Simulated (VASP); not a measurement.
## TiRh: equation of state with PBE

The system is TiRh.

```
Rh Ti
1.0
     3.11520    0.00000    0.00000
     0.00000    3.11520    0.00000
     0.00000    0.00000    3.11520
Rh Ti
1 1
Cartesian
  0.0000 0.0000 0.0000
  1.5576 1.5576 1.5576
```

The cell comes from a database or a generator and needn't be the stable form of this composition.

```json
{
 "Program": "VASP 6.6.1",
 "Task": "equation of state",
 "Functional": "PBE",
 "Potentials or basis": "VASP PAW PBE potentials, release 64 (Rh_pv, Ti_sv)",
 "Cutoff": "520 eV",
 "k mesh": "9 × 9 × 9",
 "Occupations": "fermi-dirac, width 0.05 eV",
 "Spin": "no spin polarisation"
}
```

```yaml
Equilibrium_volume: 15.05 Å³/atom
Bulk_modulus: 187 GPa
Pressure_derivative_of_the_bulk_modulus: 4.5
```

Energy against volume, from the lowest point:
```tsv
volume (Å³/atom)	energy (meV/atom)
14.209	30.17
14.511	11.79
14.813	2.02
15.116	0.00
15.418	4.91
15.720	16.01
16.023	32.68
```

All runs of the series together: 2.2 min on 1 thread of Intel(R) Xeon(R) Platinum 8559C (Emerald Rapids) (shared host).
